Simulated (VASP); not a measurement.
# CsH (Fm-3m) in VASP: further runs

One crystal, CsH, is run at these levels: PBEsol, PBE; tasks: equation of state.

All numbers are computed with VASP 6.6.1; they aren't measurements. Logs are shortened: lines on timing, memory, paths and dates and some standing lists are left out, and cuts for length are marked.

## (1) Starting point

Symmetry: Fm-3m, No. 225, cubic system. Conventional cell: a = 6.376 Å, b = 6.376 Å, c = 6.376 Å, α = 90.00°, β = 90.00°, γ = 90.00°. Cs (site symmetry m-3m) is surrounded by 6 H at 3.19 Å. H (site symmetry m-3m) is surrounded by 6 Cs at 3.19 Å.

## (2) Equation of state, PBEsol, 30.46 Å³/atom (volume scaled by 0.94)

INCAR

```
SYSTEM = CsH
PREC = Accurate
ENCUT = 520
EDIFF = 1E-7
ISMEAR = -1
SIGMA = 0.05
LREAL = .FALSE.
LASPH = .TRUE.
NELM = 100
ALGO = Normal
ISIF = 2
LWAVE = .FALSE.
LCHARG = .FALSE.
GGA = PS
NBANDS = 12
```

KPOINTS

```
Automatic mesh
0
G
  7 7 7
  0 0 0
```

POSCAR

```
CsH
1.0
    0.0000000000      3.1229205146      3.1229205146
    3.1229205146      0.0000000000      3.1229205146
    3.1229205146      3.1229205146      0.0000000000
Cs H
1 1
Direct
    0.0000000000      0.0000000000      0.0000000000
    0.5000000000      0.5000000000      0.5000000000
```

Potentials or basis: VASP PAW PBE potentials, release 64 (Cs_sv, H).

On the command line:

```console
$ cat potpaw_PBE.64/Cs_sv/POTCAR potpaw_PBE.64/H/POTCAR > POTCAR
$ mpirun -np 1 vasp_std > vasp.out
```

OUTCAR:

```text
SYSTEM = CsH
   PREC = Accurate
   ENCUT = 520
   EDIFF = 1E-7
   ISMEAR = -1
   LREAL = .FALSE.
   LASPH = .TRUE.
   NELM = 100
   ISIF = 2
   GGA = PS

 Found     20 irreducible k-points:

 Following reciprocal coordinates:
            Coordinates               Weight
  0.000000  0.000000  0.000000      1.000000
  0.142857  0.000000  0.000000      8.000000
  0.285714  0.000000  0.000000      8.000000
  0.428571  0.000000  0.000000      8.000000
  0.142857  0.142857  0.000000      6.000000
  0.285714  0.142857  0.000000     24.000000
   k-points           NKPTS =     20   k-points in BZ     NKDIM =     20   number of bands    NBANDS=     12
   number of dos      NEDOS =    301   number of ions     NIONS =      2
   total plane-waves  NPLWV =  46656
   dimension x,y,z NGX =    36 NGY =   36 NGZ =   36
   dimension x,y,z NGXF=    72 NGYF=   72 NGZF=   72
   ions per type =               1   1
   NGX,Y,Z   is equivalent  to a cutoff of  13.55, 13.55, 13.55 a.u.
   NGXF,Y,Z  is equivalent  to a cutoff of  27.10, 27.10, 27.10 a.u.
 SYSTEM =  CsH
   PREC   = accura    normal or accurate (medium, high low for compatibility)
   ISTART =      0    job   : 0-new  1-cont  2-samecut
   ICHARG =      2    charge: 1-file 2-atom 10-const
   ISPIN  =      1    spin polarized calculation?
   LNONCOLLINEAR =      F non collinear calculations
   LSORBIT =      F    spin-orbit coupling
   LASPH  =      T    aspherical Exc in radial PAW
   ENCUT  =  520.0 eV  38.22 Ry    6.18 a.u.   8.21  8.21  8.21*2*pi/ulx,y,z
   NELM   =    100;   NELMIN=  2; NELMDL= -5     # of ELM steps
   EDIFF  = 0.1E-06   stopping-criterion for ELM
   LREAL  =      F    real-space projection
   EDIFFG = 0.1E-05   stopping-criterion for IOM
   NSW    =      0    number of steps for IOM
   IBRION =     -1    ionic relax: 0-MD 1-quasi-New 2-CG
   NFREE  =      0    steps in history (QN), initial steepest desc. (CG)
   ISIF   =      2    stress and relaxation
   ISYM   =      2    0-nonsym 1-usesym 2-fastsym
   POTIM  = 0.5000    time-step for ionic-motion
   TEBEG  =    0.0;   TEEND  =   0.0 temperature during run
   PSTRESS=    0.0 pullay stress
   NELECT =      10.0000    total number of electrons
   NUPDOWN=      -1.0000    fix difference up-down
   EMIN   =  10.00;   EMAX   =-10.00  energy-range for DOS
   EFERMI =   0.00;   METHOD = LEGACY
   ISMEAR =    -1;   SIGMA  =   0.05  broadening in eV -4-tet -1-fermi 0-gaus
   EFERMI_NEDOS =   21; number of points for ismear=-14 and -15
   IALGO  =     38    algorithm
   IMIX   =      4    mixing-type and parameters
     AMIX     =   0.40;   BMIX     =  1.00
     AMIX_MAG =   1.60;   BMIX_MAG =  1.00
  volume/ion in A,a.u.               =      30.46       205.53
  Fermi-wavevector in a.u.,A,eV,Ry     =   0.896404  1.693958 10.932833  0.803541
  Thomas-Fermi vector in A             =   2.018858
   LORBIT       =      0    0 simple, 1 ext, 2 COOP (PROOUT), +10 PAW based schemes
   GGA     = PS    functional components
   LHFCALC =     F    Hartree Fock is set to
   AEXX    =    0.0000 exact exchange contribution
   IVDW    =     0    specifies the selected vdW correction
   LEPSILON=     F    determine dielectric tensor
   LRPA    =     F    only Hartree local field effects (RPA)
 non-spin polarized calculation
  energy-cutoff  :      520.00
  volume of cell :       60.91
 maximum number of plane-waves:      1652
 NGX is ok and might be reduce to    36
   NGX = 17   NGY = 17   NGZ = 17

 number of electron      10.0000000 magnetization

 Free energy of the ion-electron system (eV)
  ---------------------------------------------------
  ext. energy  EPLUGINS =         0.00000000
  ---------------------------------------------------
  free energy    TOTEN  =        -4.58867447 eV

  energy without entropy =       -4.58867447  energy(sigma->0) =       -4.58867447

 E-fermi :   1.2691     XC(G=0):  -7.6406

 val. band max:        0.2418270969   @ k =   0.4286   0.0000   0.0000
 cond. band min:       2.5630580806   @ k =   0.4286   0.0000   0.0000
 fundamental gap:      2.3212309837
 Fermi energy:         1.2691014183

 k-point     1 :       0.0000    0.0000    0.0000
  band No.  band energies     occupation
      1     -21.1275      2.00000
      2      -7.4980      2.00000
      3      -7.4980      2.00000
      4      -7.4980      2.00000
      5      -1.5625      2.00000
      6       5.4736      0.00000
      7       5.4736      0.00000
      8       5.4736      0.00000
      9       6.3805      0.00000
     10       7.3675      0.00000
     11       7.3675      0.00000
     12       9.1895      0.00000

 k-point     2 :       0.1429    0.0000    0.0000
  band No.  band energies     occupation
      1     -21.1089      2.00000
      2      -7.7192      2.00000
      3      -7.5194      2.00000
      4      -7.5194      2.00000
      5      -1.2161      2.00000
      6       4.8158      0.00000
      7       5.6163      0.00000
      8       5.6163      0.00000
      9       6.1439      0.00000
     10       6.9627      0.00000
     11       6.9627      0.00000
     12      10.0864      0.00000

 k-point     3 :       0.2857    0.0000    0.0000
  band No.  band energies     occupation
      1     -21.0665      2.00000
      2      -8.1574      2.00000
      3      -7.5665      2.00000
      4      -7.5665      2.00000
      5      -0.4516      2.00000
      6       3.5296      0.00000
      7       5.4022      0.00000
      8       5.4022      0.00000
      9       6.4733      0.00000
     10       7.3301      0.00000
     11       7.3301      0.00000
     12      12.0032      0.00000

 k-point     4 :       0.4286    0.0000    0.0000
  band No.  band energies     occupation
      1     -21.0320      2.00000
      2      -8.4668      2.00000
      3      -7.6035      2.00000
      4      -7.6035      2.00000
      5       0.2418      2.00000
      6       2.5631      0.00000
      7       5.0418      0.00000
      8       5.0418      0.00000
      9       7.4616      0.00000
     10       8.5343      0.00000
     11       8.5343      0.00000
     12      10.8516      0.00000

 k-point     5 :       0.1429    0.1429    0.0000
  band No.  band energies     occupation
      1     -21.1028      2.00000
      2      -7.7150      2.00000
      3      -7.5620      2.00000
      4      -7.5620      2.00000
      5      -1.1454      2.00000
      6       4.7975      0.00000
      7       5.3265      0.00000
      8       5.7792      0.00000
      9       5.7792      0.00000
     10       7.1053      0.00000
     11       7.5871      0.00000
     12      10.4421      0.00000

 k-point     6 :       0.2857    0.1429    0.0000
  band No.  band energies     occupation
      1     -21.0684      2.00000
      2      -8.0333      2.00000
      3      -7.6218      2.00000
      4      -7.6124      2.00000
      5      -0.6530      2.00000
      6       4.0332      0.00000
      7       4.6962      0.00000
      8       5.8881      0.00000
      9       6.5162      0.00000
     10       7.2173      0.00000
     11       7.8759      0.00000
     12      11.4413      0.00000

 [... further k-points ...]

------------------------ aborting loop because EDIFF is reached ----------------------------------------

  FORCE on cell =-STRESS in cart. coord.  units (eV):
  Direction    XX          YY          ZZ          XY          YZ          ZX
  --------------------------------------------------------------------------------------
  -------------------------------------------------------------------------------------
  Total        0.0264737      0.0264737      0.0264737      0.0000000      0.0000000     -0.0000000
  in kB        0.6963268      0.6963268      0.6963268      0.0000000      0.0000000     -0.0000000
  external PRESSURE =       0.6963268 kB  Pullay stress =       0.0000000 kB

 VOLUME and BASIS-vectors are now :
 -----------------------------------------------------------------------------
  energy-cutoff  :      520.00
  volume of cell :       60.91
      direct lattice vectors                 reciprocal lattice vectors
     0.000000000  3.122920515  3.122920515    -0.160106541  0.160106541  0.160106541
     3.122920515  0.000000000  3.122920515     0.160106541 -0.160106541  0.160106541
     3.122920515  3.122920515  0.000000000     0.160106541  0.160106541 -0.160106541

 POSITION                                       TOTAL-FORCE (eV/Angst)
 -----------------------------------------------------------------------------------
      0.00000      0.00000      0.00000        -0.000000      0.000000      0.000000
      3.12292      3.12292      3.12292         0.000000     -0.000000     -0.000000
 -----------------------------------------------------------------------------------
    total drift:                               -0.000000      0.000000      0.000000

  FREE ENERGIE OF THE ION-ELECTRON SYSTEM (eV)
  ---------------------------------------------------
  free  energy   TOTEN  =        -4.5886744671 eV

  energy  without entropy=       -4.5886744670  energy(sigma->0) =       -4.58867447
```

OSZICAR:

```text
N       E                     dE             d eps       ncg     rms          rms(c)
DAV:   1     0.426608471872E+02    0.42661E+02   -0.42650E+03   480   0.693E+02
DAV:   2    -0.216627983515E+01   -0.44827E+02   -0.42791E+02   612   0.112E+02
DAV:   3    -0.532192768083E+01   -0.31556E+01   -0.31508E+01   596   0.326E+01
DAV:   4    -0.534402258777E+01   -0.22095E-01   -0.22094E-01   524   0.315E+00
DAV:   5    -0.534410604814E+01   -0.83460E-04   -0.83460E-04   636   0.200E-01    0.349E+00
DAV:   6    -0.470563581648E+01    0.63847E+00   -0.48705E-01   568   0.283E+00    0.147E+00
DAV:   7    -0.457383055790E+01    0.13181E+00   -0.54089E-01   560   0.263E+00    0.620E-01
DAV:   8    -0.459533540347E+01   -0.21505E-01   -0.64204E-02   524   0.108E+00    0.371E-01
DAV:   9    -0.458840529983E+01    0.69301E-02   -0.11985E-02   556   0.490E-01    0.360E-02
DAV:  10    -0.458858962201E+01   -0.18432E-03   -0.18299E-03   524   0.167E-01    0.195E-02
DAV:  11    -0.458869285930E+01   -0.10324E-03   -0.15981E-04   536   0.595E-02    0.213E-02
DAV:  12    -0.458867337658E+01    0.19483E-04   -0.51389E-05   588   0.314E-02    0.295E-03
DAV:  13    -0.458867431605E+01   -0.93947E-06   -0.61518E-06   528   0.102E-02    0.158E-03
DAV:  14    -0.458867447588E+01   -0.15983E-06   -0.69570E-08   592   0.152E-03    0.860E-04
DAV:  15    -0.458867446706E+01    0.88248E-08   -0.11164E-08   304   0.523E-04
   1 F= -.45886745E+01 E0= -.45886745E+01  d E =-.795963E-10
```

Run time: 21 s. Hardware: 1 thread of Intel Xeon Platinum 8375C at 2.90GHz (Ice Lake), shared host; peak memory 0.2 GiB.

What came out:

```
Free energy            : -4.5887 eV
Pressure               : 0.1 GPa
Band gap on the k mesh : 2.32 eV, direct
```

Caveat: the PAW data sets were made with another functional, which shifts forces and pressure a little; spin-orbit coupling is left out, which moves the levels of the heavy elements; an odd mesh through Γ misses points on the zone boundary, where band edges often lie.

## (3) Equation of state, PBEsol, 31.10 Å³/atom (volume scaled by 0.96)

INCAR is that of step 2.

KPOINTS is that of step 2.

POSCAR

```
CsH
1.0
    0.0000000000      3.1449136372      3.1449136372
    3.1449136372      0.0000000000      3.1449136372
    3.1449136372      3.1449136372      0.0000000000
Cs H
1 1
Direct
    0.0000000000      0.0000000000      0.0000000000
    0.5000000000      0.5000000000      0.5000000000
```

Potentials or basis: VASP PAW PBE potentials, release 64 (Cs_sv, H).

On the command line:

```console
$ cat potpaw_PBE.64/Cs_sv/POTCAR potpaw_PBE.64/H/POTCAR > POTCAR
$ mpirun -np 1 vasp_std > vasp.out
```

Run time: 24 s. Hardware: 1 thread of Intel Xeon Platinum 8375C at 2.90GHz (Ice Lake), shared host; peak memory 0.2 GiB.

The run converged. Its results:

```
Free energy            : -4.5887 eV
Pressure               : -0.1 GPa
Band gap on the k mesh : 2.35 eV, direct
```

Caveat: the PAW data sets were made with another functional, which shifts forces and pressure a little; spin-orbit coupling is left out, which moves the levels of the heavy elements; an odd mesh through Γ misses points on the zone boundary, where band edges often lie.

[end of part 1 of 2]
